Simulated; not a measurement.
Run this with the program, Python API and show what comes out.

`drho_cs2se.py`
```python
from dataclasses import dataclass

import dft as az
import numpy as np


@dataclass(frozen=True)
class Options:
    xc: str = 'pbesol'
    occupations: str = 'methfessel_paxton'
    ecut: int = 460
    kmesh: tuple[int, ...] = (4, 4, 4)


opts = Options()

vectors0 = np.array([
    [2.71763, -6.03256, 0.0],
    [2.71763, 6.03256, 0.0],
    [0.0, 0.0, 8.47281],
])
sites = [
    ('Cs', (0.5, 0.5, 0.0)),
    ('Cs', (0.5, 0.5, 0.5)),
    ('Cs', (0.80686, 0.19314, 0.75)),
    ('Cs', (0.19314, 0.80686, 0.25)),
    ('Se', (0.12181, 0.87819, 0.75)),
    ('Se', (0.87819, 0.12181, 0.25)),
]


def make_crystal(cell):
    crystal = az.Crystal(lattice=az.Lattice.of(cell))
    for symbol, position in sites:
        crystal = crystal.atom(symbol, position)
    return crystal

def solve(crystal):
    return (
        crystal.calculation()
        .functional(opts.xc)
        .occupations(opts.occupations)
        .basis(opts.ecut, grid_basis='typed')
        .kpoints(*opts.kmesh)
        .density()
        .run(threads=1)
    )


whole = solve(make_crystal(vectors0))
difference = whole.density().channels[0].density_e_per_ang3.copy()
binding = whole.report['free_energy_ev']
for element in ['Cs', 'Se']:
    part = az.Crystal(lattice=az.Lattice.of(vectors0))
    for symbol, position in sites:
        if symbol == element:
            part = part.atom(symbol, position)
    alone = solve(part)
    difference -= alone.density().channels[0].density_e_per_ang3
    binding -= alone.report['free_energy_ev']
    print(f'{element} sublattice: {alone.report["n_electrons"]:g} electrons, {alone.report["n_iterations"]} iterations')

voxel = abs(np.linalg.det(vectors0)) / difference.size
print(f'energy of the crystal less its unpolarised sublattices: {binding / len(sites):.4f} eV/atom')
print(f'net charge of the difference {difference.sum() * voxel:.5f} e, charge rearranged {0.5 * np.abs(difference).sum() * voxel:.3f} e')
print(f'extremes {difference.min():.4f} and {difference.max():.4f} e/A^3')
for (symbol, position) in sites:
    index = tuple(int(round(p * n)) % n for p, n in zip(position, difference.shape))
    print(f'  change of the pseudo-density at the grid point nearest {symbol}: {difference[index]:+.4f} e/A^3')
```

```console
$ python drho_cs2se.py
Cs sublattice: 36 electrons, 7 iterations
Se sublattice: 32 electrons, 9 iterations
energy of the crystal less its unpolarised sublattices: -2.4298 eV/atom
net charge of the difference 0.00000 e, charge rearranged 1.204 e
extremes -0.0354 and 0.0369 e/A^3
  change of the pseudo-density at the grid point nearest Cs: -0.0106 e/A^3
  change of the pseudo-density at the grid point nearest Cs: -0.0106 e/A^3
  change of the pseudo-density at the grid point nearest Cs: -0.0099 e/A^3
  change of the pseudo-density at the grid point nearest Cs: -0.0099 e/A^3
  change of the pseudo-density at the grid point nearest Se: -0.0306 e/A^3
  change of the pseudo-density at the grid point nearest Se: -0.0306 e/A^3
```

What to keep in mind:
- Grid values close to the nuclei reflect the PAW or pseudopotential construction, not the all-electron fields.
- The structure comes from a database of computed cells and needn't be a stable or known phase.
- Charge moved counts every rearrangement, bonding and polarisation too, and is no transfer between atoms; the bare sublattices are artificial references. Values near the nuclei depend on the potentials.
- Timing: 31 s on 1 thread of Arm Neoverse V1 (shared host), peak memory 0.62 GiB.
